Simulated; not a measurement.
BaAgAs: computed DOS

Space group P6_3/mmc (No. 194). a = 4.613 Å, b = 4.613 Å, c = 8.896 Å, α = 90.00°, β = 90.00°, γ = 120.00°
```json
{"atom": "Ba", "site": "2a", "symmetry": "-3m.", "x": "0.0000", "y": "0.0000", "z": "0.0000"}
{"atom": "Ag", "site": "2d", "symmetry": "-6m2", "x": "0.3333", "y": "0.6667", "z": "0.7500"}
{"atom": "As", "site": "2c", "symmetry": "-6m2", "x": "0.3333", "y": "0.6667", "z": "0.2500"}
```

The runs use the primitive cell with vectors (4.613, 0.000, 0.000), (-2.307, 3.995, 0.000), (0.000, 0.000, 8.896) Å, to which the k mesh refers.

The cell is COD entry 7209304, as deposited and not checked against the literature; nothing was relaxed.

No spin–orbit coupling, which matters for the heavy atoms here.

Computed with an electronic-structure code, DFT, PBE, all-electron LAPW, scalar-relativistic.

Sampling and basis: a Γ-centred 8×8×4 k mesh, Fermi–Dirac smearing of 0.03 eV, basis error target 0.5 meV/atom, no spin polarisation.

(1) Where is the centre of the filled Ag 4d states between -14 eV and the top of the filled states?

(2) Tabulate the density of states.

Results:

(1) -4.91 eV from the Fermi level.

(2) States per eV and cell, averaged over 0.6 eV, from -5.8 to 3.6 eV, with energies (bin centres) from the Fermi level; empty bins are left out. The partial columns, the largest 3 alone, are projections on Löwdin-orthogonalised atomic shells (those that the program's projection atoms carry: the occupied ones and, for some elements, an empty d or f shell; other empty shells have no column), summed over atoms of an element. Weights on diffuse s and p shells depend on that basis and aren't pure angular character.
```
E (eV)  total  Ag 4d  As 4p  Ag 5s
  -5.6   6.17   4.91   1.02   0.11
  -5.0  22.98  21.29   1.13   0.13
  -4.4   4.26   3.85   0.07   0.11
  -3.8   2.76   0.63   0.95   0.90
  -3.2   2.11   0.38   0.85   0.53
  -2.6   2.14   0.25   1.21   0.19
  -2.0   4.66   0.40   3.28   0.20
  -1.4   6.88   0.54   5.40   0.12
  -0.8   1.26   0.16   0.90   0.02
  -0.2   0.13   0.02   0.09   0.00
   0.4   1.39   0.02   0.14   0.12
   1.0   4.90   0.07   0.45   0.45
   1.6   1.99   0.04   0.32   0.33
   2.2   4.82   0.08   0.67   0.77
   2.8   3.54   0.04   0.40   0.30
   3.4   5.07   0.03   0.29   0.19
```

Cost: the run behind this (6 atoms in its input) took 3.2 min on 2 threads (processor not recorded). The program was a development build.
